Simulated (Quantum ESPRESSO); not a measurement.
# ZrB (Fm-3m) in Quantum ESPRESSO: a series of runs

One crystal, ZrB, is run at these levels: PBEsol; tasks: relaxation of cell and atoms.

Everything below comes from runs of Quantum ESPRESSO 7.5. Logs are shortened: lines on timing, memory, paths and dates and some standing lists are left out, and cuts for length are marked.

## (1) Starting point

It takes space group Fm-3m (No. 225, cubic). The conventional cell has a = 4.650 Å, b = 4.650 Å, c = 4.650 Å, α = 90.00°, β = 90.00°, γ = 90.00°. Around Zr (site symmetry m-3m) lie 6 B at 2.33 Å. Around B (site symmetry m-3m) lie 6 Zr at 2.33 Å.

## (2) Relaxation of cell and atoms, PBEsol, target pressure 5 GPa, at which the enthalpy is minimised

Input file pw.in:

```
&CONTROL
  calculation = 'vc-relax'
  prefix = 'pwscf'
  outdir = './tmp'
  pseudo_dir = './pseudo'
  tprnfor = .true.
  tstress = .true.
  disk_io = 'low'
  nstep = 40
  forc_conv_thr = 0.0004
  etot_conv_thr = 1d-05
/
&SYSTEM
  ibrav = 0
  nat = 2
  ntyp = 2
  ecutwfc = 52
  ecutrho = 414
  nbnd = 13
  occupations = 'smearing'
  smearing = 'fd'
  degauss = 0.00367493
/
&ELECTRONS
  conv_thr = 4d-10
  electron_maxstep = 120
  mixing_beta = 0.5
/
&IONS
  ion_dynamics = 'bfgs'
/
&CELL
  cell_dynamics = 'bfgs'
  press = 50
  press_conv_thr = 0.3
/
ATOMIC_SPECIES
Zr    91.2240 zr_pbesol_v1.uspp.F.UPF
B     10.8100 b_pbesol_v1.4.uspp.F.UPF
CELL_PARAMETERS bohr
   0.0000000000    4.3936132398    4.3936132398
   4.3936132398    0.0000000000    4.3936132398
   4.3936132398    4.3936132398    0.0000000000
ATOMIC_POSITIONS bohr
Zr     0.0000000000    0.0000000000    0.0000000000
B      4.3936132398    4.3936132398    4.3936132398
K_POINTS automatic
10 10 10 0 0 0
```

Potentials or basis: GBRV 1.5 PBEsol.

On the command line:

```bash
$ OMP_NUM_THREADS=1 mpirun -n 2 pw.x -nk 2 -in pw.in > pw.out
```

pw.out:

```text
This program is part of the open-source Quantum ESPRESSO suite
     for quantum simulation of materials; please cite
[... 6 lines left out ...]
     using ibrav=0 with symmetry is DISCOURAGED, use correct ibrav instead

     K-points division:     npool     =       2
     Subspace diagonalization in iterative solution of the eigenvalue problem:
     a serial algorithm will be used

     G-vector sticks info
     --------------------
     sticks:   dense  smooth     PW     G-vecs:    dense   smooth      PW
     Sum        1099     559    169                24045     8609    1471

     Using Slab Decomposition

     bravais-lattice index     =            0
     lattice parameter (alat)  =       6.2135  a.u.
     unit-cell volume          =     169.6272 (a.u.)^3
     number of atoms/cell      =            2
     number of atomic types    =            2
     number of electrons       =        15.00
     number of Kohn-Sham states=           13
     kinetic-energy cutoff     =      52.0000  Ry
     charge density cutoff     =     414.0000  Ry
     scf convergence threshold =      4.0E-10
     mixing beta               =       0.5000
     number of iterations used =            8  plain     mixing
     energy convergence thresh.=      1.0E-05
     force convergence thresh. =      4.0E-04
     press convergence thresh. =      3.0E-01
     Exchange-correlation= SLA  PW   PSX  PSC
                           (   1   4  10   8   0   0   0)
     nstep                     =           40

     celldm(1)=   6.213507  celldm(2)=   0.000000  celldm(3)=   0.000000
     celldm(4)=   0.000000  celldm(5)=   0.000000  celldm(6)=   0.000000

     crystal axes: (cart. coord. in units of alat)
               a(1) = (   0.000000   0.707107   0.707107 )
               a(2) = (   0.707107   0.000000   0.707107 )
               a(3) = (   0.707107   0.707107   0.000000 )

     reciprocal axes: (cart. coord. in units 2 pi/alat)
               b(1) = ( -0.707107  0.707107  0.707107 )
               b(2) = (  0.707107 -0.707107  0.707107 )
               b(3) = (  0.707107  0.707107 -0.707107 )

     PseudoPot. # 1 for Zr read from file:
     zr_pbesol_v1.uspp.F.UPF
     Pseudo is Ultrasoft + core correction, Zval = 12.0
     Generated by new atomic code, or converted to UPF format
     Using radial grid of  887 points,  6 beta functions with:
                l(1) =   0
                l(2) =   0
                l(3) =   1
                l(4) =   1
                l(5) =   2
                l(6) =   2
     Q(r) pseudized with  6 coefficients,  rinner =    1.200   1.200   1.200
                                                       1.200   1.200

     PseudoPot. # 2 for B  read from file:
     b_pbesol_v1.4.uspp.F.UPF
     Pseudo is Ultrasoft + core correction, Zval =  3.0
     Generated by new atomic code, or converted to UPF format
     Using radial grid of  781 points,  4 beta functions with:
                l(1) =   0
                l(2) =   0
                l(3) =   1
                l(4) =   1
     Q(r) pseudized with  8 coefficients,  rinner =    1.100   1.100   1.100

     atomic species   valence    mass     pseudopotential
     Zr               12.00    91.22400     Zr( 1.00)
     B                 3.00    10.81000     B ( 1.00)

     48 Sym. Ops., with inversion, found

   Cartesian axes

     site n.     atom                  positions (alat units)
         1        Zr     tau(   1) = (   0.0000000   0.0000000   0.0000000  )
         2        B      tau(   2) = (   0.7071068   0.7071068   0.7071068  )

     number of k points=    47  Fermi-Dirac smearing, width (Ry)=  0.0037
                       cart. coord. in units 2pi/alat
        k(    1) = (   0.0000000   0.0000000   0.0000000), wk =   0.0020000
        k(    2) = (   0.0707107   0.0707107  -0.0707107), wk =   0.0160000
        k(    3) = (   0.1414214   0.1414214  -0.1414214), wk =   0.0160000
        k(    4) = (   0.2121320   0.2121320  -0.2121320), wk =   0.0160000
        k(    5) = (   0.2828427   0.2828427  -0.2828427), wk =   0.0160000
        k(    6) = (  -0.3535534  -0.3535534   0.3535534), wk =   0.0080000
[... 39 lines left out ...]
        k(   46) = (  -0.0707107  -0.3535534   0.6363961), wk =   0.0480000
        k(   47) = (  -0.7071068   0.2828427   0.0000000), wk =   0.0240000

     Dense  grid:    24045 G-vectors     FFT dimensions: (  45,  45,  45)

     Smooth grid:     8609 G-vectors     FFT dimensions: (  30,  30,  30)

     Check: negative core charge=   -0.000001

     Initial potential from superposition of free atoms

     starting charge      14.9977, renormalised to      15.0000

     negative rho (up, down):  6.013E-02 0.000E+00
     Starting wfcs are   17 randomized atomic wfcs

     Self-consistent Calculation

     iteration #  1     ecut=    52.00 Ry     beta= 0.50
     Davidson diagonalization with overlap
     ethr =  1.00E-02,  avg # of iterations =  2.8

     negative rho (up, down):  6.140E-02 0.000E+00

     total energy              =    -105.47298710 Ry
     estimated scf accuracy    <       0.17932750 Ry
[... 342 lines left out ...]
     negative rho (up, down):  6.265E-02 0.000E+00
          total   stress  (Ry/bohr**3)                   (kbar)     P=      290.51
   0.00197484  -0.00000000   0.00000000          290.51       -0.00        0.00
  -0.00000000   0.00197484   0.00000000           -0.00      290.51        0.00
   0.00000000   0.00000000   0.00197484            0.00        0.00      290.51

     BFGS Geometry Optimization
     Energy error            =      3.2E-02 Ry
     Gradient error          =      2.9E-33 Ry/Bohr
     Cell gradient error     =      2.4E+02 kbar

     number of scf cycles    =   1
     number of bfgs steps    =   0

     enthalpy           new  =    -105.4684867742 Ry

     new trust radius        =       0.1064684556 bohr
     new conv_thr            =       0.0000000004 Ry
[... 340 lines left out ...]
     Energy error            =      1.4E-02 Ry
     Gradient error          =      1.0E-32 Ry/Bohr
     Cell gradient error     =      2.7E+01 kbar

     number of scf cycles    =   2
     number of bfgs steps    =   1

     enthalpy           old  =    -105.4684867742 Ry
     enthalpy           new  =    -105.4823688590 Ry

     CASE: enthalpy          _new < enthalpy          _old

     new trust radius        =       0.0119163287 bohr
     new conv_thr            =            4.0E-12 Ry

     new unit-cell volume =    188.82724 a.u.^3 (    27.98131 Ang^3 )
     density =      6.05516 g/cm^3

CELL_PARAMETERS (bohr)
   0.000000000   4.553495200   4.553495200
   4.553495200   0.000000000   4.553495200
   4.553495200   4.553495200   0.000000000
[... 10 lines left out ...]
     Self-consistent Calculation

     iteration #  1     ecut=    52.00 Ry     beta= 0.50
     Davidson diagonalization with overlap
     ethr =  1.00E-06,  avg # of iterations =  3.9

     Threshold (ethr) on eigenvalues was too large:
     Diagonalizing with lowered threshold

     Davidson diagonalization with overlap
     ethr =  3.05E-08,  avg # of iterations =  1.6

     negative rho (up, down):  6.290E-02 0.000E+00

     total energy              =    -105.54681263 Ry
     estimated scf accuracy    <       0.00000457 Ry

     iteration #  2     ecut=    52.00 Ry     beta= 0.50
     Davidson diagonalization with overlap
     ethr =  3.05E-08,  avg # of iterations =  1.9
[... 308 lines left out ...]
     Energy error            =      2.6E-04 Ry
     Gradient error          =      1.1E-31 Ry/Bohr
     Cell gradient error     =      3.8E+00 kbar

     number of scf cycles    =   3
     number of bfgs steps    =   2

     enthalpy           old  =    -105.4823688590 Ry
     enthalpy           new  =    -105.4826318587 Ry

     CASE: enthalpy          _new < enthalpy          _old

     new trust radius        =       0.0019168676 bohr
     new conv_thr            =            4.0E-12 Ry

     new unit-cell volume =    188.43241 a.u.^3 (    27.92280 Ang^3 )
     density =      6.06785 g/cm^3

CELL_PARAMETERS (bohr)
  -0.000000000   4.550319243   4.550319243
   4.550319243   0.000000000   4.550319243
   4.550319243   4.550319243   0.000000000
[... 10 lines left out ...]
     Self-consistent Calculation

     iteration #  1     ecut=    52.00 Ry     beta= 0.50
     Davidson diagonalization with overlap
     ethr =  1.00E-06,  avg # of iterations =  2.0

     Threshold (ethr) on eigenvalues was too large:
     Diagonalizing with lowered threshold

     Davidson diagonalization with overlap
     ethr =  1.07E-09,  avg # of iterations =  4.0

     negative rho (up, down):  6.291E-02 0.000E+00

     total energy              =    -105.54668376 Ry
     estimated scf accuracy    <       0.00000012 Ry

     iteration #  2     ecut=    52.00 Ry     beta= 0.50
     Davidson diagonalization with overlap
     ethr =  7.93E-10,  avg # of iterations =  1.8
[... 293 lines left out ...]
     negative rho (up, down):  6.291E-02 0.000E+00
          total   stress  (Ry/bohr**3)                   (kbar)     P=       50.09
   0.00034047  -0.00000000  -0.00000000           50.09       -0.00       -0.00
   0.00000000   0.00034047  -0.00000000            0.00       50.09       -0.00
  -0.00000000  -0.00000000   0.00034047           -0.00       -0.00       50.09

     Energy error            =      5.0E-06 Ry
     Gradient error          =      1.6E-31 Ry/Bohr
     Cell gradient error     =      8.5E-02 kbar

     bfgs converged in   4 scf cycles and   3 bfgs steps
     (criteria: energy <  1.0E-05 Ry, force <  4.0E-04 Ry/Bohr, cell <  3.0E-01 kbar)

     End of BFGS Geometry Optimization

     Final enthalpy           =    -105.4826368912 Ry

Begin final coordinates
     new unit-cell volume =    188.43241 a.u.^3 (    27.92280 Ang^3 )
     density =      6.06785 g/cm^3

CELL_PARAMETERS (bohr)
  -0.000000000   4.550319243   4.550319243
   4.550319243   0.000000000   4.550319243
   4.550319243   4.550319243   0.000000000

ATOMIC_POSITIONS (bohr)
Zr              -0.0000000000        0.0000000000        0.0000000000
B                4.5503192426        4.5503192426        4.5503192426
End final coordinates

     Final scf calculation at the relaxed structure.
     The G-vectors are recalculated for the final unit cell
     Results may differ from those at the preceding step.

     G-vector sticks info
     --------------------
     sticks:   dense  smooth     PW     G-vecs:    dense   smooth      PW
     Sum        1177     595    187                26813     9577    1687

     Using Slab Decomposition

     bravais-lattice index     =            0
     lattice parameter (alat)  =       6.2135  a.u.
     unit-cell volume          =     188.4324 (a.u.)^3
     number of atoms/cell      =            2
     number of atomic types    =            2
     number of electrons       =        15.00
     number of Kohn-Sham states=           13
     kinetic-energy cutoff     =      52.0000  Ry
     charge density cutoff     =     414.0000  Ry
     scf convergence threshold =      4.0E-12
     mixing beta               =       0.5000
     number of iterations used =            8  plain     mixing
     press convergence thresh. =      3.0E-01
     Exchange-correlation= SLA  PW   PSX  PSC
                           (   1   4  10   8   0   0   0)

     celldm(1)=   6.213507  celldm(2)=   0.000000  celldm(3)=   0.000000
     celldm(4)=   0.000000  celldm(5)=   0.000000  celldm(6)=   0.000000

     crystal axes: (cart. coord. in units of alat)
               a(1) = (  -0.000000   0.732327   0.732327 )
               a(2) = (   0.732327   0.000000   0.732327 )
               a(3) = (   0.732327   0.732327   0.000000 )

     reciprocal axes: (cart. coord. in units 2 pi/alat)
               b(1) = ( -0.682755  0.682755  0.682755 )
               b(2) = (  0.682755 -0.682755  0.682755 )
               b(3) = (  0.682755  0.682755 -0.682755 )

     PseudoPot. # 1 for Zr read from file:
     zr_pbesol_v1.uspp.F.UPF
     Pseudo is Ultrasoft + core correction, Zval = 12.0
     Generated by new atomic code, or converted to UPF format
     Using radial grid of  887 points,  6 beta functions with:
                l(1) =   0
                l(2) =   0
                l(3) =   1
                l(4) =   1
                l(5) =   2
                l(6) =   2
     Q(r) pseudized with  6 coefficients,  rinner =    1.200   1.200   1.200
                                                       1.200   1.200

     PseudoPot. # 2 for B  read from file:
     b_pbesol_v1.4.uspp.F.UPF
     Pseudo is Ultrasoft + core correction, Zval =  3.0
     Generated by new atomic code, or converted to UPF format
     Using radial grid of  781 points,  4 beta functions with:
                l(1) =   0
                l(2) =   0
                l(3) =   1
                l(4) =   1
     Q(r) pseudized with  8 coefficients,  rinner =    1.100   1.100   1.100

     atomic species   valence    mass     pseudopotential
     Zr               12.00    91.22400     Zr( 1.00)
     B                 3.00    10.81000     B ( 1.00)

     48 Sym. Ops., with inversion, found

   Cartesian axes

     site n.     atom                  positions (alat units)
         1        Zr     tau(   1) = (  -0.0000000   0.0000000   0.0000000  )
         2        B      tau(   2) = (   0.7323270   0.7323270   0.7323270  )

     number of k points=    47  Fermi-Dirac smearing, width (Ry)=  0.0037
                       cart. coord. in units 2pi/alat
        k(    1) = (   0.0000000   0.0000000   0.0000000), wk =   0.0020000
        k(    2) = (   0.0682755   0.0682755  -0.0682755), wk =   0.0160000
        k(    3) = (   0.1365510   0.1365510  -0.1365510), wk =   0.0160000
        k(    4) = (   0.2048265   0.2048265  -0.2048265), wk =   0.0160000
        k(    5) = (   0.2731020   0.2731020  -0.2731020), wk =   0.0160000
        k(    6) = (  -0.3413776  -0.3413776   0.3413776), wk =   0.0080000
[... 39 lines left out ...]
        k(   46) = (  -0.0682755  -0.3413776   0.6144796), wk =   0.0480000
        k(   47) = (  -0.6827551   0.2731020   0.0000000), wk =   0.0240000

     Dense  grid:    26813 G-vectors     FFT dimensions: (  45,  45,  45)

     Smooth grid:     9577 G-vectors     FFT dimensions: (  30,  30,  30)

     Check: negative core charge=   -0.000001

     Initial potential from superposition of free atoms

     starting charge      14.9977, renormalised to      15.0000

     negative rho (up, down):  6.056E-02 0.000E+00
     Starting wfcs are   17 randomized atomic wfcs

     Self-consistent Calculation

     iteration #  1     ecut=    52.00 Ry     beta= 0.50
     Davidson diagonalization with overlap
     ethr =  1.00E-06,  avg # of iterations = 11.0

     negative rho (up, down):  6.185E-02 0.000E+00

     total energy              =    -105.49041924 Ry
     estimated scf accuracy    <       0.18470148 Ry
[... 351 lines left out ...]
     negative rho (up, down):  6.297E-02 0.000E+00
          total   stress  (Ry/bohr**3)                   (kbar)     P=       49.89
   0.00033918  -0.00000000   0.00000000           49.89       -0.00        0.00
  -0.00000000   0.00033918  -0.00000000           -0.00       49.89       -0.00
  -0.00000000   0.00000000   0.00033918           -0.00        0.00       49.89

=------------------------------------------------------------------------------=
   JOB DONE.
=------------------------------------------------------------------------------=
```

Run time: 26 s. Hardware: 2 MPI ranks of Arm Neoverse V2, shared host; peak memory 0.26 GiB.

What came out:

* Free energy: -1436.0365 eV
* Relaxed volume: 13.96 Å³/atom
* Relaxed cell: a = 3.405 Å, b = 3.405 Å, c = 3.405 Å, α = 60.00°, β = 60.00°, γ = 60.00°
* Space group after relaxing (to 0.05 Å): Fm-3m (No. 225)
* Energy change on relaxing (the enthalpy is what falls): -139.7 meV/atom
* Ionic steps: 4
* Pressure after relaxing: 5.0 GPa
* Band gap on the k mesh: none (metal or under the smearing width)

Step by step:
```tsv
step	energy change (eV)	largest force (eV/Å)	pressure (GPa)	volume (Å³)
1	0.0000	0.0000	29.05	25.14
2	-0.2890	0.0000	2.26	28.35
3	-0.2812	0.0000	4.62	27.98
4	-0.2795	0.0000	5.01	27.92
```

Final structure:
```
CELL_PARAMETERS angstrom
0.00000 2.40793 2.40793
2.40793 0.00000 2.40793
2.40793 2.40793 0.00000
ATOMIC_POSITIONS crystal
Zr 0.00000 0.00000 0.00000
B 0.50000 0.50000 0.50000
```

Levels at points of the mesh, in eV from the Fermi level:
| k point | band 5 | band 6 | band 7 | band 8 | band 9 | band 10 | band 11 | band 12 |
| --- | --- | --- | --- | --- | --- | --- | --- | --- |
| (0.00, 0.00, 0.00) | -8.13 | 1.79 | 1.79 | 1.79 | 3.34 | 3.34 | 3.59 | 3.59 |
| (0.00, 0.00, -0.50) | -3.95 | -3.95 | -1.22 | -1.22 | 5.13 | 5.13 | 6.51 | 7.74 |
| (0.00, -0.50, -0.50) | -6.18 | -0.91 | -0.64 | 2.23 | 2.23 | 4.88 | 6.13 | 6.13 |

Zero-point motion and thermal expansion aren't in these numbers.

[end of part 1 of 2]
